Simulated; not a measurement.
CdO2:

```xyz
3
Lattice="3.4762 0.0000 0.0000 -1.7381 3.0105 0.0000 0.0000 0.0000 4.1481" Properties=species:S:1:pos:R:3 pbc="T T T"
Cd    0.0000    0.0000    0.0000
O     0.0000    2.0070    1.0130
O     1.7381    1.0035    3.1350
```

The cell comes from a database or a generator and needn't be the stable form of this composition.

Base run:

| Quantity | Value |
| --- | --- |
| Program | unnamed code |
| Functional | LDA |
| Potentials or basis | all-electron LAPW, scalar-relativistic |
| Cutoff | 311 eV (chosen from the basis error) |
| Basis error allowed | 0.002 eV/atom |
| k mesh | 9 × 9 × 7 |
| Occupations | fermi-dirac, width 0.05 eV |
| Spin | no spin polarisation |

Its results: pressure -14.9 GPa; largest force 0.490 eV/Å.

**Question.** The run is repeated on the same cell with these changes: functional from LDA to r2SCAN. What comes out?

**Answer.** Pressure -9.8 GPa; largest force 0.250 eV/Å.

Wall-clock times with 3 atoms in the input: LDA band structure, 12 s; r2SCAN band structure, 17 s. They ran on 2 threads of Intel Xeon Platinum 8488C (Sapphire Rapids). Each time covers all that its run computed. The hosts were shared, and the program was a development build.
